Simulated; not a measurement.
**GeSb$_{4}$Te$_{7}$ (P-3m1)**

Computed with an electronic-structure code, DFT PBE, scalar-relativistic, plane waves, PAW.

Plane waves to 420 eV, a k mesh through Γ of 12×12×2 on the computed 12-atom cell and Gaussian smearing (0.02 eV); no spin polarisation.

The structure is relaxed at this level of theory with its symmetry kept. Whether it is the stable form of this composition wasn't checked.

The structure is trigonal, space group P-3m1 (No. 164). The conventional cell has a = 4.320 Å, b = 4.320 Å, c = 24.570 Å, α = 90.00°, β = 90.00°, γ = 120.00°. Ge (site symmetry -3m) has 6 Te at 3.02 Å as nearest neighbours. Sb (site symmetry 3m) has 6 Te at 3.02 to 3.20 Å as nearest neighbours. Around Sb (site symmetry 3m) lie 6 Te at 3.02 to 3.21 Å. Around Te (site symmetry 3m) lie 3 Sb at 3.02 Å. Around Te (site symmetry 3m) lie 3 Sb at 3.02 Å. Te (site symmetry 3m) is surrounded by 3 Ge at 3.02 Å and 3 Sb at 3.21 Å. Te (site symmetry -3m) is surrounded by 6 Sb at 3.20 Å.

```
Volume per atom                                                                                                                             : 33.10 Å³
Formation energy from the elements' standard states (uncorrected)                                                                           : -0.123 eV/atom
Kohn–Sham band gap                                                                                                                          : 0.37 eV, direct at A
Löwdin character of the top 1 eV of the valence band                                                                                        : Te 5p 80 %, Sb 5s 9 %
Löwdin character of the lowest 1 eV of the conduction band                                                                                  : Sb 5p 47 %, Te 5p 32 %, Ge 4p 11 %, unprojected 4 %
Electron masses at the edge by Cartesian direction of the standard setting (m_e; degenerate bands sorted by energy; no spin-orbit coupling) : x: 0.10; y: 0.10; z: 0.29
Hole masses at the edge by Cartesian direction of the standard setting (m_e; degenerate bands sorted by energy; no spin-orbit coupling)     : x: 0.13; y: 0.13; z: 0.32
```

Spin-orbit coupling is left out, which matters for the bands of heavy elements. Each cell of GeSb4Te7 holds layers, and where no dispersion correction was added their binding is poorly described.

Cost: 3 runs of about 28 core-minutes in all, on Intel Xeon Processor @ 2.50GHz (Skylake/Cascade Lake) (shared hosts).